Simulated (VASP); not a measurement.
## RbIO3: single point with LDA

RbIO3:

```
Rb I O
1.0
     2.99977    1.73192    2.96100
    -2.99977    1.73192    2.96100
     0.00000   -3.46383    2.96100
Rb I O
1 1 3
Direct
  0.51564 0.51564 0.51564
  0.00105 0.00105 0.00105
  0.03653 0.60194 0.03653
  0.03653 0.03653 0.60194
  0.60194 0.03653 0.03653
```

The cell comes from a database or a generator and needn't be the stable form of this composition.

```
Program                : VASP 6.6.1
Task                   : single point
Functional             : LDA
Potentials or basis    : VASP PAW LDA potentials, release 64 (Rb_sv, I, O)
Cutoff                 : 520 eV
k mesh                 : 6 × 6 × 6
Occupations            : gaussian, width 0.05 eV
Spin                   : no spin polarisation
Dipole correction      : no
Further INCAR settings : ALGO = Normal; EDIFF = 1e-06; NBANDS = 25
```

| Quantity | Value |
| --- | --- |
| Pressure | 0.6 GPa |
| Largest force | 1.386 eV/Å |
| Band gap on the k mesh | 2.66 eV, direct |

Forces in eV/Å, atoms in the order of the input:
```
Rb   0.000  0.000 -0.166
I    0.000  0.000 -0.242
O    1.194 -0.690  0.136
O    0.000  1.379  0.136
O   -1.194 -0.690  0.136
```

Stress tensor (GPa, compression positive):
```
 4.14  0.00  0.00
 0.00  4.14  0.00
 0.00  0.00 -6.53
```

Levels at points of the mesh, in eV from the valence-band top:
```tsv
k point	band 13	band 14	band 15	band 16	band 17	band 18	band 19	band 20	band 21	band 22
(0.00, 0.00, 0.00)	-1.56	-1.39	-0.57	-0.57	-0.50	5.64	6.37	6.37	7.23	7.23
(0.50, 0.00, 0.00)	-1.69	-1.12	-1.02	-0.75	-0.65	4.15	5.87	7.62	8.11	8.36
(0.50, 0.50, 0.00)	-1.87	-0.99	-0.80	-0.45	-0.30	3.28	4.24	7.09	8.34	8.52
(0.50, 0.50, 0.50)	-1.95	-0.48	-0.48	-0.22	0.00	2.66	2.66	5.37	8.79	10.05
```

Wall time 52 s on 1 thread of Intel(R) Xeon(R) Platinum 8488C (Sapphire Rapids), with other jobs on the host, peak memory 0.22 GiB.

Caveat: spin-orbit coupling is left out, which moves the levels of the heavy elements; forces of over 1 eV/Å show positions far from the minimum, so gaps and moduli don't describe the material at rest. Expect the measured gap to be larger: semilocal functionals such as LDA lack the derivative discontinuity.
